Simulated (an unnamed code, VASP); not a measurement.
One calculation of Sb2Pt, two programs

```xyz
3
Lattice="0.0000 3.3213 3.3213 3.3213 0.0000 3.3213 3.3213 3.3213 0.0000" Properties=species:S:1:pos:R:3 pbc="T T T"
Sb    1.6607    1.6607    1.6607
Sb    4.9820    4.9820    4.9820
Pt    0.0000    0.0000    0.0000
```

Alike in both runs: functional PBE; k mesh 12 × 12 × 12; occupations gaussian, width 0.1 eV; no spin polarisation.

The unnamed code relaxed the structure, and its values are those at the end. VASP's run is a single point on that final structure, the one shown.

```csv
,VASP,unnamed code
version,VASP 6.6.1,unnamed code
potentials or method,"VASP PAW PBE potentials, release 64 (Sb, Pt)","scalar-relativistic, plane waves, PAW"
plane-wave cutoff (eV),520,420
valence electrons in the cell,20,48
```

|  | VASP | unnamed code | unnamed code less VASP |
| --- | --- | --- | --- |
| gap on the k mesh at the Fermi level (eV) | none | none | - |
| pressure (GPa) | -0.3 | 0.0 | +0.25 |

A gap of «none» marks a metal or a gap that the smearing closes. The two sets of potentials don't hold the same shells in valence.

The runs have no spin-orbit coupling, so splittings on Pt, Sb are missing.
